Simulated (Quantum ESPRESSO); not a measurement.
**BW in Quantum ESPRESSO: the effect of pseudo set**

BW:

```
W B
1.0
     1.58091   -4.24112    0.00000
     1.58091    4.24112    0.00000
     0.00000    0.00000    3.09513
W B
2 2
Direct
  0.14461 0.85539 0.25000
  0.85539 0.14461 0.75000
  0.43898 0.56102 0.25000
  0.56102 0.43898 0.75000
```

The cell comes from a database or a generator and needn't be the stable form of this composition.

Alike in all runs:

* Program: Quantum ESPRESSO 7.5
* Task: band structure
* Functional: PBEsol
* k mesh: 9 × 9 × 9
* Occupations: fermi-dirac, width 0.05 eV
* Spin: no spin polarisation

```tsv
pseudo set	cutoff	largest force (eV/Å)
GBRV 1.5 PBEsol	762 eV	?
PseudoDojo 0.4 SR PBEsol stringent	1034 eV	0.05
PseudoDojo 0.4.1 SR PBEsol standard	1034 eV	0.05
```

**Question.** What does the run with pseudo set GBRV 1.5 PBEsol give?

**Answer.** Largest force 0.04 eV/Å.

Timing: 3 timed runs behind this (PBEsol band structure; inputs of 4 atoms) needed 96 s to 2.5 min of wall time each, on 2 MPI ranks of Arm Neoverse V2. The hosts were shared with other jobs.
